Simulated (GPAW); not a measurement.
ZrAl3 in GPAW: convergence with bands over the usual count

Crystal: ZrAl3.

```
Zr Al
1.0
     4.08196    0.00000    0.00000
     0.00000    4.08196    0.00000
     0.00000    0.00000    4.08196
Zr Al
1 3
Cartesian
  0.0000 0.0000 0.0000
  2.0410 2.0410 0.0000
  2.0410 0.0000 2.0410
  0.0000 2.0410 2.0410
```

The cell comes from a database or a generator and needn't be the stable form of this composition.

```yaml
Program: GPAW 26.7.0
Task: convergence study
Functional: PBE
Potentials_or_basis: GPAW PAW data sets (gpaw-data 1.2.1)
Cutoff: 600 eV
Basis: pw
k_mesh: 7 × 7 × 7
Occupations: fermi-dirac, width 0.05 eV
Spin: no spin polarisation
```

These are the settings of the first run; the series varies bands over the usual count, with any setting tied to it.

Hardware: 1 thread of Arm Neoverse V2, on a shared host.

```
bands over the usual count  energy less the tightest run, at zero smearing (meV/atom)  SCF cycles  CPU time (s)  peak memory (GiB)
                      0.72                                                       0.00          10            12               0.16
                       0.8                                                       0.00          10            13               0.17
                       0.9                                                       0.00          10            14               0.17
                         1                                                       0.00          10            15               0.17
                       1.3                                                       0.00          10            19               0.18
                       1.7                                                       0.00          10            25               0.18
                       2.5                                                       0.00          12            44                0.2
```

Against the tightest run, the energy stays within 1 meV/atom from 0.72 on. The tightest run that finished is the yardstick and may itself not be fully converged.
